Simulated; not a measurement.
The system is MnAs.

```
CELL_PARAMETERS angstrom
3.71000 0.00000 0.00000
-1.85500 3.21295 0.00000
0.00000 0.00000 5.69100
ATOMIC_POSITIONS crystal
As 0.66667 0.33333 0.75000
As 0.33333 0.66667 0.25000
Mn 0.00000 0.00000 0.50000
Mn 0.00000 0.00000 0.00000
```

Base run:

```yaml
Program: an electronic-structure code
Functional: PBEsol
Potentials_or_basis: built-in PAW
Cutoff: "420 eV (not typed: the program's choice for these potentials)"
k_mesh: 7 × 7 × 4
Occupations: fermi-dirac, width 0.05 eV
Spin: collinear spin, ferromagnetic start
Starting_moments: "[0.0, 0.0, 2.0, 2.0] μB"
Fixed_moment: 4 μB
```

Its results: pressure -18.4 GPa; site moments As -0.15; Mn +2.14 μB.

**Question.** After a change of settings the same cell gave: pressure 28.2 GPa; site moments As +0.67; Mn +4.37 μB. Which change was it?
A. fixed moment from 4 μB to 12 μB; moments at the start from [0.0, 0.0, 2.0, 2.0] to [0.0, 0.0, 6.0, 6.0]
B. fixed moment from 4 μB to 8 μB; moments at the start from [0.0, 0.0, 2.0, 2.0] to [0.0, 0.0, 4.0, 4.0]
C. fixed moment from 4 μB to 2 μB; moments at the start from [0.0, 0.0, 2.0, 2.0] to [0.0, 0.0, 1.0, 1.0]
D. fixed moment from 4 μB to 10 μB; moments at the start from [0.0, 0.0, 2.0, 2.0] to [0.0, 0.0, 5.0, 5.0]

**Answer.** A.

Caveats: the total moment is fixed, so each spin has its own Fermi level; only a ferromagnetic start was run, and an antiferromagnetic order may lie lower in energy; the PAW data sets come from PBE, with cores solved anew for the run's functional, which leaves a small shift of forces and pressure; the thresholds are loose for stress; the pressure on the cell as given is tens of GPa (some runs).

Cost: 7 timed runs behind this (PBEsol single point; inputs of 4 atoms) took 4.9 to 8.8 s of wall time each (median 6.5 s), on 2 threads of Arm Neoverse V1. Launch command: `dft run input.yaml --threads 2 --pin off --max-ram 5632MiB --backend cpu --events-out ev --progress --plain --runs-dir out`. The hosts were shared with other jobs. The program was a development build.
